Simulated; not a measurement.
MgH₁₂SeO₉: ¹⁷O NMR of the central transition

Cell: a computed structure from the Materials Project (it need not be an observed phase).

Space group R3:H (No. 146); a = 8.9766, c = 9.0637 Å, γ = 120.00°.

```
site  Wyckoff  site symmetry       x       y       z
  Mg       3a             3.  0.0000  0.0000  0.9940
  H2       9b              1  0.5587  0.0342  0.4852
  H5       9b              1  0.7657  0.1339  0.4949
  H8       9b              1  0.9758  0.1591  0.7421
 H11       9b              1  0.2767  0.9227  0.5402
  Se       3a             3.  0.0000  0.0000  0.4766
 O15       9b              1  0.9457  0.1391  0.5628
 O18       9b              1  0.6651  0.1389  0.4536
 O21       9b              1  0.3389  0.8588  0.5161
```

One atom of each set is listed; the run and its k-mesh use a cell of 23 atoms with edges of 6.00, 6.00, 6.00 Å.

The numbers come from a DFT calculation (r2SCAN, plane waves and PAW, scalar-relativistic, 500 eV cutoff, Γ-centred 4×4×4 k-points, Fermi–Dirac smearing 0.02 eV).

¹⁷O has I = 5/2 and Q = -25.58 mb (Pyykkö 2018); at 18.8 T its Larmor frequency is ν₀ = 108.6 MHz. Only the quadrupole interaction is simulated: positions count from each site's isotropic chemical shift, and shift anisotropy, dipolar and J coupling are left out.

Problem. Simulate the second-order pattern (static powder, Gaussian broadening 0.6 kHz) of site O21 (2 H at 1.00–1.01 Å, 1 Mg at 2.15 Å; also 1 H at 1.83 Å).

Solution. The calculation gives C_Q = 7.23 MHz and η = 0.77, so ν_Q = 1.09 MHz and the centre of gravity lies at -32.0 ppm (-3.47 kHz).

(offset (kHz), height): (-18.79, 0), (-18.05, 0), (-17.30, 9), (-16.56, 30), (-15.81, 33), (-15.07, 33), (-14.32, 34), (-13.58, 35), (-12.83, 36), (-12.09, 38), (-11.34, 39), (-10.60, 40), (-9.85, 42), (-9.11, 44), (-8.36, 46), (-7.62, 48), (-6.87, 51), (-6.13, 54), (-5.38, 58), (-4.64, 62), (-3.89, 69), (-3.15, 79), (-2.40, 100), (-1.65, 95), (-0.91, 85), (-0.16, 83), (0.58, 86), (1.33, 94), (2.07, 99), (2.82, 68), (3.56, 41), (4.31, 37), (5.05, 34), (5.80, 32), (6.54, 30), (7.29, 29), (8.03, 27), (8.78, 8), (9.52, 0), (10.27, 0)

The largest force is 1.0 eV/Å, so the atoms aren't at the calculated equilibrium and relaxing them would move these values.

Cost: the run behind this (23 atoms in its input) took 53 s of wall time on one thread of Arm Neoverse V2. Launch command: `dft run input.yaml --threads 1 --pin off --max-ram 2560MiB --backend cpu --events-out ev --progress --plain --runs-dir out`. The host was shared with other jobs. The program was a development build.
